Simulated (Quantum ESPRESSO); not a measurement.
Here is a Quantum ESPRESSO 7.5 calculation.

The input pw.in:

```
&CONTROL
  calculation = 'scf'
  prefix = 'pwscf'
  outdir = './tmp'
  pseudo_dir = './pseudo'
  tprnfor = .true.
  tstress = .true.
  disk_io = 'low'
/
&SYSTEM
  ibrav = 0
  nat = 2
  ntyp = 2
  ecutwfc = 66
  nbnd = 20
  occupations = 'smearing'
  smearing = 'fd'
  degauss = 0.00367493
/
&ELECTRONS
  conv_thr = 4d-10
  electron_maxstep = 120
  mixing_beta = 0.5
/
ATOMIC_SPECIES
Hg   200.5920 Hg.upf
S     32.0600 S.upf
CELL_PARAMETERS bohr
   0.0000000000    5.5290551817    5.5290551817
   5.5290551817    0.0000000000    5.5290551817
   5.5290551817    5.5290551817    0.0000000000
ATOMIC_POSITIONS bohr
Hg     0.0000000000    0.0000000000    0.0000000000
S      8.2935827726    8.2935827726    8.2935827726
K_POINTS automatic
8 8 8 0 0 0
```

bands.in

```
&CONTROL
  calculation = 'bands'
  prefix = 'pwscf'
  outdir = './tmp'
  pseudo_dir = './pseudo'
  disk_io = 'low'
  verbosity = 'high'
/
&SYSTEM
  ibrav = 0
  nat = 2
  ntyp = 2
  ecutwfc = 66
  nbnd = 20
  occupations = 'smearing'
  smearing = 'fd'
  degauss = 0.00367493
/
&ELECTRONS
  conv_thr = 1d-08
  electron_maxstep = 120
  mixing_beta = 0.5
  diago_full_acc = .true.
  startingwfc = 'random'
/
ATOMIC_SPECIES
Hg   200.5920 Hg.upf
S     32.0600 S.upf
CELL_PARAMETERS bohr
   0.0000000000    5.5290551817    5.5290551817
   5.5290551817    0.0000000000    5.5290551817
   5.5290551817    5.5290551817    0.0000000000
ATOMIC_POSITIONS bohr
Hg     0.0000000000    0.0000000000    0.0000000000
S      8.2935827726    8.2935827726    8.2935827726
K_POINTS crystal
60
 0.0000000000  0.0000000000  0.0000000000 1
 0.0625000000  0.0000000000  0.0625000000 1
 0.1250000000  0.0000000000  0.1250000000 1
 0.1875000000  0.0000000000  0.1875000000 1
 0.2500000000  0.0000000000  0.2500000000 1
 0.3125000000  0.0000000000  0.3125000000 1
 0.3750000000  0.0000000000  0.3750000000 1
 0.4375000000  0.0000000000  0.4375000000 1
 0.5000000000  0.0000000000  0.5000000000 1
 0.5000000000  0.0625000000  0.5625000000 1
 0.5000000000  0.1250000000  0.6250000000 1
 0.5000000000  0.1875000000  0.6875000000 1
 0.5000000000  0.2500000000  0.7500000000 1
 0.4375000000  0.3125000000  0.7500000000 1
 0.3750000000  0.3750000000  0.7500000000 1
 0.3375000000  0.3375000000  0.6750000000 1
 0.3000000000  0.3000000000  0.6000000000 1
 0.2625000000  0.2625000000  0.5250000000 1
 0.2250000000  0.2250000000  0.4500000000 1
 0.1875000000  0.1875000000  0.3750000000 1
 0.1500000000  0.1500000000  0.3000000000 1
 0.1125000000  0.1125000000  0.2250000000 1
 0.0750000000  0.0750000000  0.1500000000 1
 0.0375000000  0.0375000000  0.0750000000 1
 0.0000000000  0.0000000000  0.0000000000 1
 0.0625000000  0.0625000000  0.0625000000 1
 0.1250000000  0.1250000000  0.1250000000 1
 0.1875000000  0.1875000000  0.1875000000 1
 0.2500000000  0.2500000000  0.2500000000 1
 0.3125000000  0.3125000000  0.3125000000 1
 0.3750000000  0.3750000000  0.3750000000 1
 0.4375000000  0.4375000000  0.4375000000 1
 0.5000000000  0.5000000000  0.5000000000 1
 0.5250000000  0.4500000000  0.5250000000 1
 0.5500000000  0.4000000000  0.5500000000 1
 0.5750000000  0.3500000000  0.5750000000 1
 0.6000000000  0.3000000000  0.6000000000 1
 0.6250000000  0.2500000000  0.6250000000 1
 0.5833333333  0.2500000000  0.6666666667 1
 0.5416666667  0.2500000000  0.7083333333 1
 0.5000000000  0.2500000000  0.7500000000 1
 0.5000000000  0.2857142857  0.7142857143 1
 0.5000000000  0.3214285714  0.6785714286 1
 0.5000000000  0.3571428571  0.6428571429 1
 0.5000000000  0.3928571429  0.6071428571 1
 0.5000000000  0.4285714286  0.5714285714 1
 0.5000000000  0.4642857143  0.5357142857 1
 0.5000000000  0.5000000000  0.5000000000 1
 0.4821428571  0.4821428571  0.5357142857 1
 0.4642857143  0.4642857143  0.5714285714 1
 0.4464285714  0.4464285714  0.6071428571 1
 0.4285714286  0.4285714286  0.6428571429 1
 0.4107142857  0.4107142857  0.6785714286 1
 0.3928571429  0.3928571429  0.7142857143 1
 0.3750000000  0.3750000000  0.7500000000 1
 0.6250000000  0.2500000000  0.6250000000 1
 0.5937500000  0.1875000000  0.5937500000 1
 0.5625000000  0.1250000000  0.5625000000 1
 0.5312500000  0.0625000000  0.5312500000 1
 0.5000000000  0.0000000000  0.5000000000 1
```

Potentials or basis: PseudoDojo 0.4.1 SR PBE standard.

Command:

```console
$ OMP_NUM_THREADS=1 pw.x -in pw.in > pw.out
$ OMP_NUM_THREADS=1 pw.x -in bands.in > bands.out
```

**Question.** Estimate the pressure.

**Answer.** 4.1 GPa.

**Question.** Predict the band gap on the k mesh.

**Answer.** None (metal or under the smearing width).

Levels at the corners of the path, in eV from the Fermi level:
| point | band 9 | band 10 | band 11 | band 12 | band 13 | band 14 | band 15 | band 16 | band 17 | band 18 |
| --- | --- | --- | --- | --- | --- | --- | --- | --- | --- | --- |
| Γ | -6.24 | -6.24 | -0.51 | -0.06 | -0.06 | -0.06 | 5.95 | 5.95 | 5.95 | 9.91 |
| X | -6.08 | -5.80 | -4.92 | -2.39 | -2.39 | 3.17 | 3.38 | 8.46 | 10.19 | 10.19 |
| W | -6.30 | -5.46 | -5.21 | -2.88 | -2.38 | 3.76 | 5.25 | 6.70 | 7.82 | 10.56 |
| K | -6.16 | -5.60 | -5.16 | -2.93 | -1.94 | 3.28 | 4.66 | 8.07 | 8.45 | 9.11 |
| Γ | -6.24 | -6.24 | -0.51 | -0.06 | -0.06 | -0.06 | 5.95 | 5.95 | 5.95 | 9.91 |
| L | -6.16 | -5.83 | -5.57 | -1.03 | -1.03 | 1.54 | 6.69 | 6.69 | 6.87 | 10.10 |
| U | -6.16 | -5.60 | -5.16 | -2.93 | -1.94 | 3.28 | 4.66 | 8.07 | 8.45 | 9.11 |
| W | -6.30 | -5.46 | -5.21 | -2.88 | -2.38 | 3.76 | 5.25 | 6.70 | 7.82 | 10.56 |
| L | -6.16 | -5.83 | -5.57 | -1.03 | -1.03 | 1.54 | 6.69 | 6.69 | 6.87 | 10.10 |
| K | -6.16 | -5.60 | -5.16 | -2.93 | -1.94 | 3.28 | 4.66 | 8.07 | 8.45 | 9.11 |
| U | -6.16 | -5.60 | -5.16 | -2.93 | -1.94 | 3.28 | 4.66 | 8.07 | 8.45 | 9.11 |
| X | -6.08 | -5.80 | -4.92 | -2.39 | -2.39 | 3.17 | 3.38 | 8.46 | 10.19 | 10.19 |

Caveat: spin-orbit coupling is left out, which moves the levels of the heavy elements.

The PBE band structure behind this (2 atoms in its input) took 80 s of wall time on one thread of Arm Neoverse V2. The host was shared with other jobs, which can slow a run.
